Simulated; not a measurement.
**PbS with Sc replacing Pb: Gradients around a point defect**

Defect: Sc replacing Pb, cell charge +1, 54 atoms; a supercell of PbS (rock salt type, Fm-3m) built from a structure deposited in the COD, with the ions relaxed around the defect (PBE).

Space group Fm-3m (No. 225); a = 17.7945 Å.

```csv
site,Wyckoff,site symmetry,x,y,z
Sc,4a,m-3m,0.0000,0.0000,0.0000
Pb2,48h,m.m2,0.1659,0.1659,0.0000
Pb5,32f,.3m,0.3331,0.1669,0.1669
Pb15,24e,4m.m,0.5000,0.5000,0.3322
S28,32f,.3m,0.1663,0.1663,0.1663
S30,24e,4m.m,0.5000,0.5000,0.1499
S32,48i,m.m2,0.5000,0.3341,0.3341
S41,4b,m-3m,0.5000,0.5000,0.5000
```

One atom of each set is listed; the run and its k-mesh use a cell of 54 atoms with edges of 12.58, 12.58, 12.58 Å.

The numbers come from a DFT calculation (PBE, plane waves and PAW, scalar-relativistic, 420 eV cutoff, Γ-centred 2×2×2 k-points, Fermi–Dirac smearing 0.01 eV, cell charge +1).

C_Q = eQV_zz/h, which is 24.18 MHz for Q = 1 b and V_zz = 10²¹ V/m²; η = (V_xx − V_yy)/V_zz.

Moments used: Q(45Sc) = -220.0 mb; Q(33S) = -69.40 mb. A dash for C_Q marks nuclei without such a moment.

Question: List the sites by distance from the defect with their parameters.

Answer: The run is not spin-polarised.

| site | atoms alike | distance (Å) | V_zz (10²¹ V/m²) | η | C_Q (MHz) |
| --- | --- | --- | --- | --- | --- |
| Sc | 1 | 0.00 | 0.00 | – | 0 |
| S30 | 6 | 2.67 | -2.22 | 0.00 | 3.72 |
| Pb2 | 12 | 4.17 | -3.31 | 0.65 | – |
| S28 | 8 | 5.12 | 0.099 | 0.00 | -0.167 |
| Pb15 | 6 | 5.91 | 15.48 | 0.00 | – |
| S32 | 12 | 6.64 | -0.44 | 0.60 | 0.733 |
| Pb5 | 8 | 7.26 | -0.15 | 0.00 | – |
| S41 | 1 | 8.90 | 0.00 | – | 0 |

In the pure host every site is cubic and has no gradient, so all of these come from the defect and its images.

The impurity has 6 S at 2.67 Å.

The defect repeats with the cell of 54 atoms, so it feels its images. S32, Pb5 and S41 lie about as near to a second image as to the first, so V_zz and η there (zeros too) aren't those beside a lone defect. The relaxation keeps the site symmetry m-3m of the start, so the impurity can't leave its site; a start off the site could end lower. A uniform background compensates the cell's charge. Spin–orbit coupling is left out, which by the program's warning shifts gradients at and beside heavy atoms such as Pb by some per cent, and by up to a factor of two. With a gap of 0.6 eV on this mesh, small gradients can still move by 0.1 × 10²¹ V/m² or more as the k-mesh gets denser.

The run behind this (54 atoms in its input) took 2.2 min of wall time on 4 threads of Intel Xeon Platinum 8259CL (Skylake/Cascade Lake), with a peak memory of 6.9 GiB. The command was `dft run input.yaml --threads 4 --pin off --max-ram 8192MiB --backend cpu --events-out ev --progress --plain --runs-dir out`. The machine was shared with other jobs. The program was a development build.
